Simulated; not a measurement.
# W2C: iterations to self-consistency

All numbers below come from DFT PBE, scalar-relativistic, plane waves, PAW.

```
CELL_PARAMETERS angstrom
4.74019 0.00000 0.00000
0.00000 5.29585 0.00000
0.00000 0.00000 3.03365
ATOMIC_POSITIONS crystal
W 0.25735 0.16001 0.50000
W 0.75735 0.33999 0.00000
W 0.24265 0.66001 0.00000
W 0.74265 0.83999 0.50000
C 0.00000 0.00000 0.00000
C 0.50000 0.50000 0.50000
```

```json
{
  "plane-wave cutoff": "420 eV",
  "Γ-centred k-mesh": "8×8×12",
  "occupation rule": "Gaussian smearing, 0.1 eV",
  "spin treatment": "unpolarised"
}
```

Each run starts from superposed atomic densities and uses Broyden mixing with its automatic preconditioner, at most 120 iterations and the default threshold on the density residual; only the length of the Broyden history differs.

| length of the Broyden history | iterations | converged | density residual (eV) at iterations 1, 3, 5 |
| --- | --- | --- | --- |
| 1 | 11 | yes | 15 0.097 0.00045 |
| 3 | 9 | yes | 15 0.097 0.00042 |
| 5 | 9 | yes | 15 0.097 0.00042 |
| 8 | 9 | yes | 15 0.097 0.00042 |

Cost: 4 runs of about 2 core-minutes in all, on Intel Xeon Platinum 8375C (Ice Lake) (shared hosts).